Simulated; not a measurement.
Computed with an electronic-structure code, DFT PBE, scalar-relativistic, plane waves, PAW. Settings: cutoff 420 eV, Γ-centred meshes spaced at most about 0.3 Å⁻¹, and about 0.25 Å⁻¹ or finer for metals (2π included), Gaussian smearing. Spin is collinear in cells that carry moments; the others ran without spin or lost their moments.

All energies are static (0 K, no zero-point motion).

Question: Which of these relaxed structures of AlCo is the lowest in energy?
A. (no moments) Space group P6_3/mmc (No. 194), hexagonal, a = 2.698 Å, c = 7.751 Å. Around Al lie 6 Co at 2.49 Å and 6 Al at 2.70 Å; around Co lie 6 Al at 2.49 Å and 6 Co at 2.70 Å.
B. (parallel moments up to 0.7 μB) Space group P-6m2 (No. 187), hexagonal, a = 2.736 Å, c = 3.796 Å. Around Al lie 6 Co at 2.47 Å and 6 Al at 2.74 Å; Co has 6 Al at 2.47 Å and 6 Co at 2.74 Å.
C. (parallel moments up to 0.7 μB) Space group P6_3/mmc (No. 194), hexagonal, a = 3.749 Å, c = 4.708 Å. Al has 6 Co at 2.46 Å; around Co lie 2 Co at 2.35 Å and 6 Al at 2.46 Å.
D. (no moments) Space group Fm-3m (No. 225), cubic, a = 4.788 Å. Al has 6 Co at 2.39 Å; around Co lie 6 Al at 2.39 Å.

Answer: B. The next of these, A, lies 82 meV/atom higher. Forms: B P-6m2; A P6_3/mmc; C nickel arsenide type, P6_3/mmc; D rock salt type, Fm-3m. Counting all near atoms (those within 1.25 times the shortest distance at each site; a plus sign parts nearer from farther groups): B has Al 6+6, Co 6+6; A has Al 12, Co 12; C has Al 6, Co 8; D has Al 6, Co 6. All come from invented guesses. The lowest form computed isn't among them: it has the caesium chloride type, space group Pm-3m (No. 221), 11.6 Å³/atom, is reached from a Materials Project cell and lies 265 meV/atom below the best shown.

A magnetic state wasn't ruled out in cells without spin, among them P6_3/mmc at 12.2 Å³/atom, Fm-3m. The magnetic state reached may not be the lowest. Cells relaxed within their symmetry can be saddle points. Some types were kept out of the candidates beforehand, so the set may lack a known form.
